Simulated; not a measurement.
## PtSe2 (Sudovikovite): the effect of target pressure

The system is PtSe2 (Sudovikovite).

```
Pt Se
1.0
     3.72400    0.00000    0.00000
    -1.86200    3.22508    0.00000
     0.00000    0.00000    5.06200
Pt Se
1 2
Direct
  0.00000 0.00000 0.00000
  0.66667 0.33333 0.75000
  0.33333 0.66667 0.25000
```

Alike in all runs:

* Program: an electronic-structure code
* Task: relaxation of cell and atoms
* Functional: PBEsol
* Potentials or basis: all-electron LAPW, scalar-relativistic
* Basis error allowed: 0.002 eV/atom
* k mesh: 8 × 8 × 5
* Occupations: fermi-dirac, width 0.05 eV
* Spin: no spin polarisation

Each run relaxes the cell or the atoms first.

One run gave: relaxed volume 17.77 Å³/atom. Which target pressure did it use?
A. 10 GPa
B. 5 GPa
C. 0 GPa
D. 20 GPa
E. 30 GPa

A.

```tsv
target pressure	relaxed volume (Å³/atom)
0 GPa	19.80
5 GPa	18.54
10 GPa	17.77
20 GPa	16.64
30 GPa	15.83
```

Caveats: the volume moved by over 15 % (some runs).

Time and hardware: 5 timed runs behind this (PBEsol cell relaxation; inputs of 3 atoms) needed 85 s to 2.2 min of wall time each (median 93 s), on 2 threads of Arm Neoverse V1. The hosts were shared with other jobs. The program was a development build.
